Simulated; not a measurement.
MgTi: the effect of target pressure

The system is MgTi.

```
CELL_PARAMETERS angstrom
2.89434 0.00000 0.00000
-1.44717 2.50657 0.00000
0.00000 0.00000 5.25892
ATOMIC_POSITIONS crystal
Ti 0.66667 0.33333 0.50000
Mg 0.00000 0.00000 0.00000
```

The cell comes from a database or a generator and needn't be the stable form of this composition.

Alike in all runs:

| Item | Value |
| --- | --- |
| Program | unnamed code |
| Task | relaxation of cell and atoms |
| Functional | PBE |
| Potentials or basis | built-in PAW |
| Cutoff | 420 eV (not typed: the program's choice for these potentials) |
| k mesh | 11 × 11 × 5 |
| Occupations | fermi-dirac, width 0.05 eV |
| Spin | no spin polarisation |

Each run relaxes the cell or the atoms first.

```csv
target pressure,relaxed volume (Å³/atom)
0 GPa,19.19
2 GPa,18.65
5 GPa,?
10 GPa,17.02
20 GPa,15.63
30 GPa,14.62
```

Question: What does the run with target pressure 5 GPa give?

Answer: Relaxed volume 17.96 Å³/atom.

Worked out: In Murnaghan's law V^(-B') rises as a straight line in P. The other rows fit best with B' = 3.3, V0 = 19.18 Å³/atom and B0 = 68 GPa, which gives 17.97 Å³/atom at 5 GPa, against the run's 17.96.

Caveats: the plane-wave basis is chosen anew once the cell has moved, so the energies of steps on either side of that aren't comparable; the volume moved by over 15 % (some runs).

Run times: 6 timed runs behind this (PBE cell relaxation; inputs of 2 atoms) took 7.2 to 10 s of wall time each (median 9.3 s), on 2 threads of Arm Neoverse V1. Launch command: `dft run input.yaml --threads 2 --pin off --max-ram 5632MiB --backend cpu --events-out ev --progress --plain --runs-dir out`. The hosts were shared, and the program was a development build.
